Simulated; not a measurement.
# A film clamped to a substrate in AlAs

All numbers below come from DFT PBEsol, scalar-relativistic, plane waves, PAW. The runs took a 420 eV cutoff, a Γ-centred 12×12×4 mesh and Gaussian smearing (0.05 eV). No spin polarisation. Energies are free energies at this smearing, counted from the undisturbed cell; pressure is positive in compression.

Zero of the scan (as given, not relaxed at this level; it stands at 0.1 GPa; this wurtzite form isn't the usual structure):

```
Al As
1.0
     4.00239    0.00000    0.00000
    -2.00120    3.46617    0.00000
     0.00000    0.00000    6.57780
Al As
2 2
Direct
  0.33333 0.66667 0.00068
  0.66667 0.33333 0.50068
  0.33333 0.66667 0.37532
  0.66667 0.33333 0.87532
```

The cell (4 atoms, V0 = 91.25 Å³) is strained by p along both x and y and by q along z, fractional coordinates fixed. τp = (1/V0) ∂E/∂p = (σxx + σyy)(1 + p)(1 + q) and τq = (1/V0) ∂E/∂q = σzz(1 + p)², with tension positive.

| p | q | ΔE (meV/atom) | τp (GPa) | τq (GPa) |
| --- | --- | --- | --- | --- |
| 0.000 | 0.000 | 0.00 | -0.16 | -0.05 |
| -0.040 | 0.000 | 51.43 | -18.97 | -1.97 |
| 0.040 | 0.000 | 38.91 | 13.01 | 1.34 |
| 0.000 | -0.040 | 23.17 | -1.85 | -8.61 |
| 0.000 | 0.040 | 17.59 | 1.40 | 5.85 |

Q: Get the second derivatives of the energy density.

A: Central differences give A = ∂τp/∂p = 400 GPa (C11 + C22 + 2 C12), C = ∂τq/∂q = 181 GPa (C33) and the cross term B = ∂τq/∂p = 41 GPa (C13 + C23); ∂τp/∂q = 41 GPa must equal B, and any difference shows higher-order terms. Steps this large leave an error of some per cent of A or C in all of these, which can swamp a small B. The ions are clamped.

Q: A film of this crystal grows with z along the normal on a substrate that imposes p. How does its thickness respond, and what does the misfit cost?

A: Count p and q from the stress-free cell. A free surface needs τq = 0, so q = −(B/C) p = -0.23 p. The energy density left is (A − B²/C) p²/2 = M p², with the biaxial modulus M = 195 GPa; a misfit of 1 % costs 2.78 meV/atom, against 2.85 meV/atom if the thickness were held.

At p = 0.080 the energies along q are 213.5 (q = -0.080), 148.6 (q = -0.040), 140.0 (q = 0.000), 170.5 (q = 0.040), 227.4 (q = 0.080) meV/atom.

Q: Does the linear rule hold at this misfit?

A: A parabola through the lowest point and its neighbours has its minimum at q = -0.011, 138.5 meV/atom. With the stress left in the starting cell, τp0 and τq0, linear elasticity gives q = −(τq0 + Bp)/C = -0.018 and E = V0(τp0 p + τq0 q + Ap²/2 + Bpq + Cq²/2)/N = 176.1 meV/atom. The energies differ by more than a tenth, so the quadratic law fails here: the gap holds the anharmonic part, with some error from the wide steps. Cubic terms also shift the vertex of so wide a parabola.

Forces appear on the atoms along this scan, and letting them relax would lower the energy and soften the response.

Cost: 25 runs of about 3.4 core-minutes in all, on Intel Xeon Platinum 8375C (Ice Lake) (shared hosts).

Stretching the film in its plane costs less than compressing it equally, and the same asymmetry holds along z. Short-range repulsion steepens as the Al–As bonds shorten, while their restoring force weakens as they lengthen. This is why the energy at p = 0.080 falls to 138.5 meV/atom, against 176.1 meV/atom from the quadratic law; a large compressive misfit should err the other way.

The weak thickness response, -0.23 p, probably owes much to the fixed fractional coordinates. In wurtzite one bond of each tetrahedron lies along z and the other three are inclined. In-plane tension with clamped ions stretches the inclined bonds but leaves the axial one unchanged. Free ions would flatten the buckled layers, shortening the inclined bonds and lengthening the axial one, which then pulls the film thinner. Relaxation should therefore lower the biaxial modulus yet increase the thickness contraction, so the coefficient is better read as a clamped-lattice response than as a prediction for a real film. The elastic cost alone doesn't settle at what thickness misfit dislocations would form.
